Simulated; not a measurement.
Debugging an equation of state with a fit of O, space group R-3m (unnamed code's Python interface).

Script `o.py`:
```python
# -*- coding: utf-8 -*-
'''Bulk modulus of O from an E(V) curve.'''

from dataclasses import dataclass
import warnings

import dft as az
import numpy as np
from pymatgen.analysis.eos import EOS


@dataclass
class RunConfig:
    occupations: str = 'Fixed'
    functional: str = 'lda'
    kmesh: tuple[int, ...] = (8, 8, 8)


opts = RunConfig()

vectors0 = np.array([
    [1.42335, 0.821772, 3.4083],
    [-1.42335, 0.821772, 3.4083],
    [0.0, -1.643543, 3.4083],
])
sites = [
    ('O', (0.0577, 0.0577, 0.0577)),
    ('O', (0.9423, 0.9423, 0.9423)),
]


def make_crystal(cell):
    crystal = az.Crystal(lattice=az.Lattice.of(cell))
    for symbol, position in sites:
        crystal = crystal.atom(symbol, position)
    return crystal

warnings.simplefilter('ignore', az.DeckWarning)

# scale the volume, keep shape and fractions
volumes, energies = [], []
for scale in np.linspace(0.94, 1.06, 7):
    cell = vectors0 * scale ** (1 / 3)
    setup = (
        make_crystal(cell).calculation()
        .basis(19 * az.Ha)
        .occupations(opts.occupations)  # whole-number filling, right only where there is a gap
        .functional(opts.functional)
        .kpoints(*opts.kmesh)  # sampling of the Brillouin zone
    )
    rep = setup.run().report
    volumes.append(abs(np.linalg.det(cell)) / len(sites))
    energies.append(rep['free_energy_ev'] / len(sites))
    print(f'V = {volumes[-1]:8.4f} A^3/atom  F = {energies[-1]:.5f} eV/atom')

for form in ['birch_murnaghan', 'murnaghan', 'pourier_tarantola']:
    fit = EOS(eos_name=form).fit(volumes, energies)
    print(f'{form:18s} V0 {fit.v0:8.4f} A^3/atom  B0 {fit.b0_GPa:7.1f} GPa  B1 {fit.b1:5.2f}')
```

```console
$ python o.py
RunWarning: iter 1: σ=0 fill of 6 bands saw a band overlap (occupied 4.0285 eV > unoccupied 2.5503 eV) — on an unconverged iterate often a transient of an unconverged empty band; one that stands at the close is told there (band_overlap_at_count); if the run fails to converge, the spectrum is likely genuinely metallic [...]
RunWarning: a fill by count may have filled part of one level: at k-index 0 the highest filled band, 3.459085 eV, and the lowest empty band, 3.459085 eV, stand 3.553e-15 eV apart, within the solve's uncertainty, 3.162e-4 eV. If they are one level, whatever splits it, however little, can move the result. A smearing [...]
RunWarning: the bands overlap at the fill by count (6 filled at each k-point of a channel): the highest filled level, 3.736799 eV at k-index 64, stands 1.4431 eV over the lowest empty one, 2.293710 eV at k-index 42, so that a fill of the lowest levels lies lower and no gap is reported. A metal, or a carrier in a [...]
V =  11.2422 A^3/atom  F = -552.29895 eV/atom
V =  11.4814 A^3/atom  F = -552.30471 eV/atom
V =  11.7206 A^3/atom  F = -552.30691 eV/atom
V =  11.9597 A^3/atom  F = -552.30595 eV/atom
V =  12.1989 A^3/atom  F = -552.30213 eV/atom
V =  12.4381 A^3/atom  F = -552.29573 eV/atom
V =  12.6773 A^3/atom  F = -552.28703 eV/atom
birch_murnaghan    V0  11.7638 A^3/atom  B0   102.6 GPa  B1  4.21
murnaghan          V0  11.7636 A^3/atom  B0   102.5 GPa  B1  4.27
pourier_tarantola  V0  11.7640 A^3/atom  B0   102.6 GPa  B1  4.15
```
(Warnings from the package without file and line, shortened, repeats left out.)

The script ran to its end, but the result can't be trusted. Why?

The fault: fixed occupations, though the bands overlap at this level of theory. Mended:

```diff
--- before
+++ after
@@ -13,3 +13,4 @@
 class RunConfig:
-    occupations: str = 'Fixed'
+    occupations: str = 'fermi_dirac'
+    width_ev: float = 0.05
     functional: str = 'lda'
@@ -46,3 +47,3 @@
         .basis(19 * az.Ha)
-        .occupations(opts.occupations)  # whole-number filling, right only where there is a gap
+        .occupations(opts.occupations, width=opts.width_ev)  # fractional filling near the Fermi level
         .functional(opts.functional)
```

The mended script runs so:

Output of `python o.py`:
```text
V =  11.2422 A^3/atom  F = -552.39108 eV/atom
V =  11.4814 A^3/atom  F = -552.39360 eV/atom
V =  11.7206 A^3/atom  F = -552.39277 eV/atom
V =  11.9597 A^3/atom  F = -552.38894 eV/atom
V =  12.1989 A^3/atom  F = -552.38243 eV/atom
V =  12.4381 A^3/atom  F = -552.37349 eV/atom
V =  12.6773 A^3/atom  F = -552.36238 eV/atom
birch_murnaghan    V0  11.5382 A^3/atom  B0   105.1 GPa  B1  4.21
murnaghan          V0  11.5380 A^3/atom  B0   105.2 GPa  B1  4.36
pourier_tarantola  V0  11.5384 A^3/atom  B0   105.0 GPa  B1  4.08
```

Caveats:
- Absolute energies stand on the zero of these potentials, so only differences at equal settings mean something.
- Shape and fractional positions are held along the curve, so the bulk modulus is an upper value where they are free to relax.
- For a metal this k-point mesh is coarse: on a finer one energies can move by several to tens of meV an atom and pressures by half a GPa or more, differences at one mesh by less.
- No spin polarisation was allowed.
- The cell holds O-O pairs as short as in O2 or superoxides, which carry a moment that a run without spin can't show.
- This isn't the structure that O takes at ambient conditions.
- Finished in 6.7 s on 1 thread of Arm Neoverse V2, on a shared host, peak memory 0.43 GiB.
